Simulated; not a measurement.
The system is SrCd.

```
CELL_PARAMETERS angstrom
4.00300 0.00000 0.00000
0.00000 4.00300 0.00000
0.00000 0.00000 4.00300
ATOMIC_POSITIONS crystal
Cd 0.00000 0.00000 0.00000
Sr 0.50000 0.50000 0.50000
```

| Quantity | Value |
| --- | --- |
| Program | unnamed code |
| Task | relaxation of cell and atoms |
| Functional | BLYP |
| Potentials or basis | all-electron LAPW, scalar-relativistic |
| Basis error allowed | 0.001 eV/atom |
| k mesh | 7 × 7 × 7 |
| Occupations | fermi-dirac, width 0.05 eV |
| Spin | no spin polarisation |

At the start: volume 32.07 Å³/atom.

Problem. How do energy, volume and symmetry change on relaxing?

Solution. Over 5 steps the energy falls by 30.7 meV/atom and the volume is 35.73 Å³/atom (+11.4 %); space group Pm-3m (No. 221, to 0.05 Å).

Step by step:
```csv
step,energy change (eV),largest force (eV/Å),volume (Å³)
1,0.0000,0.0000,64.14
2,-0.0552,0.0000,68.97
3,-0.0612,0.0000,71.04
4,-0.0614,0.0000,71.45
5,-0.0614,0.0000,71.45
```

Final structure:
```
Cd Sr
1.0
     4.14961    0.00000    0.00000
     0.00000    4.14961    0.00000
     0.00000    0.00000    4.14961
Cd Sr
1 1
Direct
  0.00000 0.00000 0.00000
  0.50000 0.50000 0.50000
```

The BLYP cell relaxation behind this (2 atoms in its input) took 19 s of wall time on one thread of Arm Neoverse V1, with a peak memory of 0.27 GiB. Command: `dft run input.yaml --threads 1 --pin off --max-ram 3072MiB --backend cpu --events-out ev --progress --plain --runs-dir out`. The host was shared, so the time is rough. The program was a development build.
